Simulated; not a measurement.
**¹⁷O NMR of the central transition in CsHSO4**

Cell: a Materials Project structure (computed, not necessarily an observed phase), atoms as given.

```cif
data_CsHSO4
_symmetry_space_group_name_H-M 'P2_1/m'
_symmetry_Int_Tables_number 11
_cell_length_a 5.6033
_cell_length_b 5.9465
_cell_length_c 7.2972
_cell_angle_alpha 90.000
_cell_angle_beta 100.156
_cell_angle_gamma 90.000
loop_
_atom_site_label
_atom_site_type_symbol
_atom_site_symmetry_multiplicity
_atom_site_Wyckoff_symbol
_atom_site_fract_x
_atom_site_fract_y
_atom_site_fract_z
Cs Cs 2 e 0.0139 0.2500 0.7153
H H 2 b 0.5000 0.5000 0.0000
S S 2 e 0.5456 0.7500 0.7593
O7 O 4 f 0.3777 0.4567 0.1168
O9 O 2 e 0.6874 0.7500 0.6108
O12 O 2 e 0.7180 0.2500 0.2987
```

One atom of each set is listed.

Computed with an electronic-structure code: DFT, PBE, plane waves and PAW, scalar-relativistic, 420 eV cutoff, Γ-centred 4×4×3 k-points, Fermi–Dirac smearing 0.02 eV.

¹⁷O has I = 5/2 and Q = -25.58 mb (Pyykkö 2018); at 28.2 T its Larmor frequency is ν₀ = 162.8 MHz. Only the quadrupole interaction is simulated: positions count from each site's isotropic chemical shift, and J coupling is left out, as are shift anisotropy and dipolar coupling, which fast spinning averages.

Q: What does the ¹⁷O spectrum (fast magic-angle spinning) show for each site?

A: 

```json
{"site": "O7", "first shell": "1 H at 1.21 Å, 1 S at 1.54 Å, angle 117°; also 1 Cs at 3.21 Å", "C_Q (MHz)": "-8.67", "η": "0.43", "P_Q (MHz)": "8.94", "δ_QIS (ppm)": "-18.1", "breadth (kHz)": "6.83"}
{"site": "O9", "first shell": "1 S at 1.45 Å; also 1 Cs at 3.14 Å", "C_Q (MHz)": "-7.92", "η": "0.05", "P_Q (MHz)": "7.93", "δ_QIS (ppm)": "-14.2", "breadth (kHz)": "5.05"}
{"site": "O12", "first shell": "1 S at 1.46 Å; also 3 Cs at 3.20–3.34 Å", "C_Q (MHz)": "-7.84", "η": "0.01", "P_Q (MHz)": "7.84", "δ_QIS (ppm)": "-13.9", "breadth (kHz)": "4.86"}
```

δ_QIS = −(ν_Q²/30ν₀²)[I(I+1) − 3/4](1 + η²/3) × 10⁶ ppm with ν_Q = 3|C_Q|/[2I(2I−1)]; it falls as 1/B₀² in ppm, and the breadth as 1/B₀ in kHz.

At O9 and O12 V_zz points along its bond to S (within 1°) in each case. At O7 V_zz points along the longer of its two bonds, to S (within 9°).

The largest force is 0.3 eV/Å, so the atoms aren't at the calculated equilibrium and relaxing them would move these values.

The run behind this (14 atoms in its input) took 22 s (wall time) on one thread of Arm Neoverse V2. The command was `dft run input.yaml --threads 1 --pin off --max-ram 2560MiB --backend cpu --events-out ev --progress --plain --runs-dir out`. The host was shared with other jobs. The program was a development build.
